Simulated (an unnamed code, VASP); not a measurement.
**BN (Qingsongite): VASP beside the unnamed code**

Wanted: the spread between two codes on one cell, functional and k mesh. The structure shown comes from an earlier run, which isn't shown and may have moved the atoms alone.

Program: the unnamed code. Level of theory: plane waves, with VASP 6.6.1 beside it; r2SCAN. Results are calculated unless marked as measured.

## 1. Starting point

The structure is cubic, space group F-43m (No. 216). Conventional cell: a = 3.610 Å, b = 3.610 Å, c = 3.610 Å, α = 90.00°, β = 90.00°, γ = 90.00°. Nearest to B lie 4 N at 1.56 Å. Nearest to N lie 4 B at 1.56 Å. Farther neighbours and most contacts between anions are not listed.

## 2. The unnamed code: elastic constants, r2SCAN

The unnamed code runs on its default PAW (the set named soft_2) files.

Elastic constants are differences of stresses under small strains, so they test the stress and the mesh.

Input file input.yaml:

```yaml
crystal:
  lattice:
    - [0.0, 1.8048641637, 1.8048641637]
    - [1.8048641637, 0.0, 1.8048641637]
    - [1.8048641637, 1.8048641637, 0.0]
  atoms:
    - { symbol: B, position: [0.0, 0.0, 0.0] }
    - { symbol: "N", position: [0.25, 0.25, 0.25] }
kpoints:
  mp_grid: { grid: [10, 10, 10] }
hamiltonian:
  xc: r2scan
scf:
  occupations: { method: gaussian, width: 0.02 }
output:
  forces: true
  stress: true
  eigenvalues: true
elastic:
  mode: relaxed_ion
  stencil: two_point
```

Run with:

```bash
> dft run input.yaml --threads 4 --pin off --max-ram 8192MiB --backend cpu --events-out ev --progress --plain --runs-dir out
```

Numbers of over 12 decimals in the logs are rounded to 6 here.

Output:

```text
Engine: dft, aarch64-unknown-linux-gnu
Pseudopotentials: kind: paw
Pseudopotential: B, paw, valence charge 3, recommended cutoff 500 eV (meta_gga), B.paw
Pseudopotential: N, paw, valence charge 5, recommended cutoff 500 eV (meta_gga), N.paw
Functional definition: r2SCAN
  parameter k0 = 0.174
  parameter k1 = 0.065
  parameter a1 = 4.9479
  exchange = r2scan_x(k0 = k0, k1 = k1, a1 = a1)
  correlation = r2scan_c
Crystal: 2 atoms, lattice volume = 11.759 Å³
Basis set: ecut = 500 eV, 307 PW (Γ), exchange–correlation on 80×80×80 points (64 copies of the dense FFT grid, shifted against one another)
Bands: 8, of which v1, the nominal top of the filled ones, is band 4 counted from 1 (3 counted from 0)
Symmetry: 24 space group operations
Space group: F-43m (ITA 216), of the structure as read, at distance tolerance 2.3e-5 Å
k-points: 47 of 1000 (time reversal used)
Non-local potential: B, projectors of the file, l = 0: 2, l = 1: 2, l = 2: 1
Non-local potential: N, projectors of the file, l = 0: 2, l = 1: 2, l = 2: 1
PAW form: soft (Blöchl's): semilocal exchange-correlation on the pseudo side does not see the compensation charge
PAW frozen core: B, regenerated for the run's functional (the file was generated under x = pbe(κ = 0.804, μ = 0.219515), c = pbe(β = 0.066725))
PAW frozen core: N, regenerated for the run's functional (the file was generated under x = pbe(κ = 0.804, μ = 0.219515), c = pbe(β = 0.066725))
PAW one-centre angular grid: B, 302 points (default); XC on 160 Gauss nodes
PAW one-centre angular grid: N, 302 points (default); XC on 160 Gauss nodes
Initial density: superposition of atomic densities (neutral atoms: chi_scale 0, normalization atom), corrected by the library's trained network
Initial wavefunctions: pseudopotential atomic-orbital guess
Functional: x = r2scan, c = r2scan; τ floored in thin density (d = 2e-4 eV/Å³)
SCF iter   1: F=—  HF=-543.914215 eV  |F-HF|=—  |Δ(HF+E_count)|=         —  Δρ=1.17e-2  dr2=1.22e-2  dr2_τ=3.29e-1  ethr=1.77e-3  ⟨swp⟩=4.8  Hψ=2562  notcnv=0
preconditioner: auto → none  [insulator: Δε(μ)=4.946 eV  Ē_g=21.378 eV  σ=0.020 eV  W_gap=1.00  n_scr=0 (ndim 8)  ℏωp=30.6 eV  f_vac=0.000  D(μ)=0.00/eV (n_scr^D=0)  ε∞_Penn≈3.1]
SCF iter   2: F=—  HF=-544.006343 eV  |F-HF|=—  |Δ(HF+E_count)|=   9.21e-2  Δρ=6.54e-3  dr2=1.85e-3  dr2_τ=2.29e-4  ethr=1.53e-4  ⟨swp⟩=2.0  Hψ=1130  notcnv=0
SCF iter   3: F=—  HF=-544.006591 eV  |F-HF|=—  |Δ(HF+E_count)|=   2.48e-4  Δρ=1.59e-3  dr2=1.10e-4  dr2_τ=2.90e-5  ethr=2.31e-5  ⟨swp⟩=2.9  Hψ=671  notcnv=0
SCF iter   4: F=—  HF=-544.006606 eV  |F-HF|=—  |Δ(HF+E_count)|=   1.45e-5  Δρ=1.62e-4  dr2=1.59e-6  dr2_τ=1.72e-7  ethr=1.37e-6  ⟨swp⟩=2.0  Hψ=560  notcnv=0
SCF iter   5: F=—  HF=-544.006605 eV  |F-HF|=—  |Δ(HF+E_count)|=   3.08e-7  Δρ=6.24e-5  dr2=3.74e-7  dr2_τ=1.71e-8  ethr=1.99e-8  ⟨swp⟩=2.6  Hψ=565  notcnv=0
SCF iter   6: F=—  HF=-544.006605 eV  |F-HF|=—  |Δ(HF+E_count)|=   1.37e-7  Δρ=1.07e-5  dr2=9.69e-9  dr2_τ=2.33e-10  ethr=4.68e-9  ⟨swp⟩=2.2  Hψ=546  notcnv=0
SCF iter   7: F=—  HF=-544.006605 eV  |F-HF|=—  |Δ(HF+E_count)|=  8.75e-10  Δρ=5.88e-7  dr2=8.25e-12  dr2_τ=8.50e-12  ethr=1.21e-10  ⟨swp⟩=2.2  Hψ=531  notcnv=0
SCF iter   8: F=—  HF=-544.006605 eV  |F-HF|=—  |Δ(HF+E_count)|=  1.83e-11  Δρ=2.85e-7  dr2=7.07e-12  dr2_τ=4.45e-13  ethr=1.03e-13 (applied; sched 1.00e-12)  ⟨swp⟩=2.0  Hψ=564  notcnv=0
SCF iter   9: F=—  HF=-544.006605 eV  |F-HF|=—  |Δ(HF+E_count)|=  5.68e-13  Δρ=4.21e-8  dr2=1.61e-13  dr2_τ=6.01e-15  ethr=8.84e-14 (applied; sched 1.00e-12)  ⟨swp⟩=2.0  Hψ=552  notcnv=0
SCF iter  10: F=-544.006605 eV  HF=-544.006605 eV  |F-HF|=2.27e-13  |Δ(HF+E_count)|=  1.14e-13  Δρ=5.90e-10  dr2=1.13e-17  dr2_τ=6.91e-18  ethr=1.00e-12  ⟨swp⟩=4.0  Hψ=1080  notcnv=0
SCF 1 converged in 10 iterations: F = -544.006605 eV  dr2 = 1.13e-17
  greatest PAW one-centre occupation: 0.797 electrons in one spin orbital (limit 2), on the N atom at site 1 (counted from 0), in its partial waves of l = 0
Initial density: handed on by an earlier stage of this run
Initial wavefunctions: those handed on with the density
iter 1 solved again at ethr=1.00e-12 eV; its pass at ethr=3.10e-3 eV (dr2=6.75e-15 eV) is discarded
SCF iter   1: F=—  HF=-544.006605 eV  |F-HF|=—  |Δ(HF+E_count)|=         —  Δρ=5.77e-10  dr2=1.16e-17  dr2_τ=5.67e-18  ethr=1.00e-12  ⟨swp⟩=1.8  Hψ=2876  notcnv=0
preconditioner: auto → none  [insulator: Δε(μ)=5.003 eV  Ē_g=21.347 eV  σ=0.020 eV  W_gap=1.00  n_scr=0 (ndim 8)  ℏωp=30.6 eV  f_vac=0.000  D(μ)=0.00/eV (n_scr^D=0)  ε∞_Penn≈3.1]
SCF iter   2: F=-544.006605 eV  HF=-544.006605 eV  |F-HF|=2.27e-13  |Δ(HF+E_count)|=  1.14e-13  Δρ=3.41e-10  dr2=4.13e-18  dr2_τ=6.34e-19  ethr=1.00e-12  ⟨swp⟩=3.8  Hψ=1053  notcnv=0
SCF 2 converged in 2 iterations: F = -544.006605 eV  dr2 = 4.13e-18
Crystal: 2 atoms, lattice volume = 11.735 Å³
Symmetry: 8 space group operations
[...]
SCF iter   2: F=—  HF=-544.006530 eV  |F-HF|=—  |Δ(HF+E_count)|=  4.03e-10  Δρ=3.39e-6  dr2=6.48e-10  dr2_τ=2.07e-11  ethr=5.07e-11  ⟨swp⟩=1.0  Hψ=2740  notcnv=0
SCF iter   3: F=—  HF=-544.006530 eV  |F-HF|=—  |Δ(HF+E_count)|=  7.00e-11  Δρ=4.81e-7  dr2=8.11e-12  dr2_τ=6.32e-13  ethr=8.10e-12  ⟨swp⟩=2.0  Hψ=1966  notcnv=0
SCF iter   4: F=—  HF=-544.006530 eV  |F-HF|=—  |Δ(HF+E_count)|=  3.52e-12  Δρ=5.90e-8  dr2=2.35e-13  dr2_τ=8.02e-14  ethr=1.01e-13 (applied; sched 1.00e-12)  ⟨swp⟩=2.0  Hψ=2003  notcnv=0
SCF iter   5: F=-544.006530 eV  HF=-544.006530 eV  |F-HF|=0.00e0  |Δ(HF+E_count)|=  1.14e-13  Δρ=9.68e-9  dr2=5.07e-15  dr2_τ=6.23e-16  ethr=1.00e-12  ⟨swp⟩=4.0  Hψ=3997  notcnv=0
SCF 7 converged in 5 iterations: F = -544.006530 eV  dr2 = 5.07e-15
relax step   3: F+E_penalty+E_count = -544.00653044 eV  Δ(F+E_penalty+E_count) = -2.118e-8 eV  max|allowed force component| = 8.083e-8 eV/Å  Δτ_max = 0.0000 Å  (5 SCF iters, accepted)
[...]
relax step   1: F+E_penalty+E_count = -544.00653039 eV  Δ(F+E_penalty+E_count) = +0.000e0 eV  max|allowed force component| = 1.580e-3 eV/Å  Δτ_max = 0.0000 Å  (7 SCF iters, accepted)
[...]
relax step   2: F+E_penalty+E_count = -544.00653042 eV  Δ(F+E_penalty+E_count) = -2.986e-8 eV  max|allowed force component| = 1.018e-3 eV/Å  Δτ_max = 0.0000 Å  (4 SCF iters, accepted)
[...]
relax step   3: F+E_penalty+E_count = -544.00653044 eV  Δ(F+E_penalty+E_count) = -2.118e-8 eV  max|allowed force component| = 8.513e-8 eV/Å  Δτ_max = 0.0000 Å  (5 SCF iters, accepted)
iter 1 solved again at ethr=1.00e-12 eV; its pass at ethr=3.10e-3 eV (dr2=7.01e-15 eV) is discarded
SCF iter   1: F=—  HF=-544.006530 eV  |F-HF|=—  |Δ(HF+E_count)|=         —  Δρ=9.65e-9  dr2=5.02e-15  dr2_τ=6.23e-16  ethr=1.00e-12  ⟨swp⟩=2.0  Hψ=10663  notcnv=0
SCF iter   2: F=-544.006530 eV  HF=-544.006530 eV  |F-HF|=2.27e-13  |Δ(HF+E_count)|=  2.27e-13  Δρ=5.21e-9  dr2=1.31e-15  dr2_τ=5.22e-17  ethr=1.00e-12  ⟨swp⟩=3.6  Hψ=3718  notcnv=0
SCF 12 converged in 2 iterations: F = -544.006530 eV  dr2 = 1.31e-15
SCF converged after 2 iterations
Free energy (F): -544.006605 eV
Harris-Foulkes:  -544.006605 eV  (|F-HF|=2.27e-13)
Internal energy: -544.006605 eV  (E = F + TS)
E sigma→0 (E₀):  -544.006605 eV
Fermi energy:    13.580934 eV
--- Per-component energies (eV) ---
  E_band       = 22.323951
  E_kinetic    = 186.165939
  E_local      = -174.777906  (includes V_loc(G=0)·N_el)
  E_nonlocal   = 55.886235
  E_hartree    = 49.522840
  E_xc         = -92.366085
  E_vxc        = -127.840122  (∫ρ·V_xc dr)
  E_paw        = -209.481603  (= ΣΔE_a)
  E_vpaw       = -23.156401  (= ΣTr[D̂ρ^β])
  E_aug_tail   = 0.000018  (compensation charges beyond the density's cutoff)
  E_vtau       = 7.000508  (kinetic-family band-sum trace: ∫τ·v_τ [+ j·A + Jᵃ·Aᵃ] dr)
  E_ewald      = -358.908037
  E_core_change = -0.048007  (= ΣΔE_core)
  E_smearing   = -0.000000  (= −TS)
  E_closure    = 0.000000  (closes the sum)
  Σ components = -544.006605   (vs F -544.006605, Δ=0.00e0)
--- Forces (eV/Å), atoms counted from 1 ---
  atom   1  B      0.00000000    -0.00000000     0.00000000
  atom   2  N     -0.00000000    -0.00000000     0.00000000
  max |Σ_I F_I| component: 4.53e-16 eV/Å
--- Stress (GPa, compression-positive) ---
        0.002333       0.000000      -0.000000
        0.000000       0.002333       0.000000
        0.000000       0.000000       0.002333
  P = ⅓ Tr σ = 0.0023 GPa (0.023 kbar)
--- Band table (eV; the first three rows and the last of 47) ---
  k-point 0: bands = ["-10.2595", "11.0795", "11.0795", "11.0795", "20.6664", "20.6664", "20.6664", "22.1738"]
  k-point 1: bands = ["-10.0072", "9.7511", "10.8172", "10.8172", "20.9441", "21.0700", "21.0700", "23.0210"]
  k-point 2: bands = ["-9.2655", "6.9081", "10.2247", "10.2247", "21.2970", "21.9054", "21.9054", "24.8271"]
  k-point 46: bands = ["-4.2582", "2.7830", "4.2199", "4.5102", "20.5666", "24.9661", "26.2755", "28.2362"]
--- Elastic constants: 2 strain directions × 2 members + reference (group order 24) ---
  dense FFT box of the reference and of every strained cell: 20×20×20
  strains applied: 11, 23; error gains: componentwise 1.00 (the most a stress slope's error grows in a printed constant), spectral 1.73 (1 for all six strains in a standard setting)
  C = ∂σ_k/∂η_j (tension-positive GPa; Voigt order 11 22 33 23 13 12):
       823.907    176.153    176.153     -0.000      0.000      0.000
       176.153    823.907    176.153     -0.000      0.000      0.000
       176.153    176.153    823.907     -0.000      0.000      0.000
        -0.000      0.000     -0.000    467.460      0.000      0.000
         0.000      0.000      0.000      0.000    467.460     -0.000
        -0.000      0.000     -0.000      0.000     -0.000    467.460
  reference stress σ⁰ (GPa):     -0.002     -0.002     -0.002     -0.000      0.000      0.000
  C* (energy form; C + prestress term) asymmetry max|C*_kj − C*_jk| = 5.684e-14 GPa — a small one proves nothing (zero by symmetry where the batch's group is 432, −43m or m−3m); a large one is finite-difference/SCF noise where every solve meets its electron count
  moduli (Voigt/Reuss/Hill, GPa): K = 392.07/392.07/392.07   G = 410.03/397.05/403.54   E = 901.37   ν = 0.117
  mechanically stable: yes (min eigenvalue of sym C = 467.46 GPa)
  the stresses are not corrected for the forces that the relaxations left standing (`elastic.f_tol`)
  strain η (Voigt 11):  stress-route row diagonal C_11 = 823.91 GPa, energy-path curvature d²(F+E_count+ΔE)/dδ²/Ω₀ = 823.76 GPa
         δ    σ_11 (GPa)             F (eV)   n_scf  n_hpsi   n_pw
    -2.000e-3      -1.6545        -544.0064764       8   16642    307   relax 0 steps, max|allowed force component| 1.12e-16 eV/Å
     2.000e-3       1.6411        -544.0064822       5   13354    311   relax 0 steps, max|allowed force component| 1.10e-16 eV/Å
  strain η (Voigt 23):  stress-route row diagonal C_44 = 467.46 GPa, energy-path curvature d²(F+E_count+ΔE)/dδ²/Ω₀ = 467.38 GPa
         δ    σ_23 (GPa)             F (eV)   n_scf  n_hpsi   n_pw
    -2.000e-3      -0.9349        -544.0065304       2   15463    311   relax 3 steps, max|allowed force component| 8.08e-8 eV/Å
     2.000e-3       0.9349        -544.0065304       2   15444    311   relax 3 steps, max|allowed force component| 8.51e-8 eV/Å
```

Elapsed: 7.4 s, on 4 threads of Arm Neoverse V2, shared host; peak memory 0.33 GiB.

In the SCF lines HF is the Harris–Foulkes energy and dr2 the Hartree energy of the density residual, in eV; the loop may stop once dr2 is under the threshold and the program's other checks hold. Hψ counts applications of the Hamiltonian.

(Part 1 of 2 ends here.)

[Lines on the potential files, build, host, timing and source positions are cut from VASP's logs without a mark.]

[Logs are printed without paths, hosts, clocks, repeated set-up lines and the standing remarks that a program may print on its own settings, such as how far it seeks lower states.]

[Hosts, paths, dates, database ids (printed as entryN), source tags and the programs' standing remarks are cut or masked in the printed files.]

[VASP runs that did not converge can be left out without a line of their own.]
